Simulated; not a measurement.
**RbAu: the effect of functional**

RbAu:

```xyz
2
Lattice="4.1519 0.0000 0.0000 0.0000 4.1519 0.0000 0.0000 0.0000 4.1519" Properties=species:S:1:pos:R:3 pbc="T T T"
Au    0.0000    0.0000    0.0000
Rb    2.0760    2.0760    2.0760
```

The cell isn't the ideal one: volume scaled by 1.04.

Alike in all runs:

- Program: an electronic-structure code
- Task: single point
- Potentials or basis: built-in PAW
- k mesh: 7 × 7 × 7
- Occupations: fermi-dirac, width 0.05 eV
- Spin: no spin polarisation

```tsv
functional	cutoff	gap on the mesh (eV)	pressure (GPa)
LDA	420 eV (not typed: the program's choice for these potentials)	1.06	-2.6
PBE	420 eV (not typed: the program's choice for these potentials)	1.13	0.4
PBEsol	420 eV (not typed: the program's choice for these potentials)	?	?
r2SCAN	500 eV (not typed: the program's choice for these potentials)	1.39	-0.6
```

Task: What does the run with functional PBEsol give?

Result: gap on the mesh 1.07 eV; pressure -1.2 GPa.

Caveats: odd divisions of the mesh miss points on the zone boundary, where band edges often lie, so the gap on the mesh can be too wide; spin-orbit coupling is left out, which moves the levels of the heavy elements; the PAW data sets come from PBE, with cores solved anew for the run's functional, which leaves a small shift of forces and pressure (some runs).

A k mesh can miss the band edges.

Wall times with 2 atoms in the input: LDA single point, 0.88 s; PBE single point, 0.92 s; PBEsol single point, 1.3 s; r2SCAN single point, 2.6 s. They ran on 2 threads of Intel Xeon Platinum 8259CL (Skylake/Cascade Lake). This isn't a like-for-like benchmark. The hosts were shared, so the times are rough. The program was a development build.
